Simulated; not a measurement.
# CSO: what symmetry allows forces and stress to be

```yaml
crystal:
  lattice:
    - [3.29587, 1.90287, 2.20679]
    - [-3.29587, 1.90287, 2.20679]
    - [0.00000, -3.80574, 2.20679]
  atoms:
    - { symbol: C, position: [0.77656, 0.77656, 0.77656] }
    - { symbol: S, position: [0.56004, 0.56004, 0.56004] }
    - { symbol: O, position: [0.99360, 0.99360, 0.99360] }
```

All numbers below come from DFT PBEsol, scalar-relativistic, plane waves, PAW.

Plane waves to 420 eV, a k mesh through Γ of 6×6×6 on the computed 3-atom cell and Gaussian smearing (0.02 eV); no spin polarisation.

This distorted cell has space group R3m, with 6 operations.

Problem. Without a calculation: in which directions can each atom feel a force?

Solution. A force must be left unchanged by every operation that keeps its atom in place, so it lies in the space that those operations leave fixed. Atoms that the group maps onto each other feel forces of one size.
| atom | site symmetry | operations at the site | equivalent to atom | allowed force (Cartesian) |
| --- | --- | --- | --- | --- |
| C1 | 3m | 6 | 1 | along (0.00, 0.00, 1.00) |
| S2 | 3m | 6 | 2 | along (0.00, 0.00, 1.00) |
| O3 | 3m | 6 | 3 | along (0.00, 0.00, 1.00) |

That leaves 3 independent force components of 9, tied by 1 condition that the forces sum to zero, so 2 remain. A relaxation in this cell that keeps the symmetry moves the atoms in these directions alone.

Problem. And the stress tensor?

Solution. It must be invariant under the point group, which leaves 2 independent components: yz, xz, xy vanish; xx = yy.

Problem. Do the computed values obey this?

Solution. Yes. Forces (eV/Å):
```
C1    0.000   0.000  17.262
S2    0.000   0.000  -7.238
O3    0.000   0.000 -10.025
```

Stress (GPa, compression positive, xx yy zz yz xz xy): -0.27 -0.27 -8.35 0.00 0.00 0.00. The program imposes the same operations on density, forces and stress, so this confirms the analysis and is no independent test of the calculation.

The cell holds molecules, and where no dispersion correction was added their binding is poorly described. Some atoms are far too close here, so the PAW spheres overlap strongly and the numbers are rough.

Cost: the PBEsol single point behind this (3 atoms in its input) needed 5.3 s (wall time) on one thread (processor not recorded). The program was a development build.
